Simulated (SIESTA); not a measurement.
## MgSe under changes of volume

One of the cells (26.170 Å³/atom); the others are scaled copies at fixed shape and fractional positions:

```
CELL_PARAMETERS angstrom
0.00000 2.96893 2.96893
2.96893 0.00000 2.96893
2.96893 2.96893 0.00000
ATOMIC_POSITIONS crystal
Se 0.75000 0.75000 0.75000
Mg 0.00000 0.00000 0.00000
```

The cell comes from a database or a generator and needn't be the stable form of this composition.

```yaml
Program: SIESTA 5.4.2
Functional: LDA
Potentials_or_basis: PseudoDojo 0.4 standard (LDA files)
Basis: DZP (energy shift 0.003 Ry; two zetas on semicore shells)
Grid_cutoff: 800 Ry
Energy_shift: 0.003 Ry
k_mesh: 8 × 8 × 8
Occupations: fermi-dirac, width 0.05 eV
Spin: no spin polarisation
```

| volume (Å³/atom) | energy over the lowest point (meV/atom) | pressure (GPa) | gap on the mesh (eV) |
| --- | --- | --- | --- |
| 24.600 | ? | ? | ? |
| 25.123 | 3.68 | 1.7 | 2.60 |
| 25.646 | 0.07 | 0.5 | 2.51 |
| 26.170 | 0.00 | -0.5 | 2.43 |
| 26.693 | 3.10 | -1.4 | 2.34 |
| 27.216 | 8.95 | -2.2 | 2.26 |
| 27.740 | 17.27 | -2.9 | 2.18 |

Task: What does the run at 24.600 Å³/atom give?

Result: Energy over the lowest point 11.23 meV/atom; pressure 3.0 GPa; gap on the mesh 2.70 eV.

Worked out: A Birch-Murnaghan fit of order 3 (a polynomial in V^(-2/3)) to the other rows has its minimum at 25.91 Å³/atom with B0 = V·E''(V) = 51 GPa and B' = 5.2. It gives 11.33 meV/atom at 24.600 Å³/atom, against the run's 11.23, and -dE/dV = 3.0 GPa, against 3.0. A straight line through the other rows of the gap, of slope -4.24 eV per unit of ln V (its deformation potential), extrapolates to 2.69 eV, against the run's 2.70.

Energies are extrapolated to zero smearing.

Caveats: the basis of atomic orbitals isn't converged, which shifts pressures, moduli and gaps.

A mesh can miss the band edges. Spin-orbit coupling on Se is left out.

Timing: 7 timed runs behind this (LDA single point; inputs of 2 atoms) took 20 to 23 s of wall time each (median 22 s), on one thread of Intel Xeon Platinum 8488C (Sapphire Rapids). Launch command of the longest: `siesta < MgSe.fdf > MgSe.out 2>&1`. The hosts were shared with other jobs, which can slow a run.
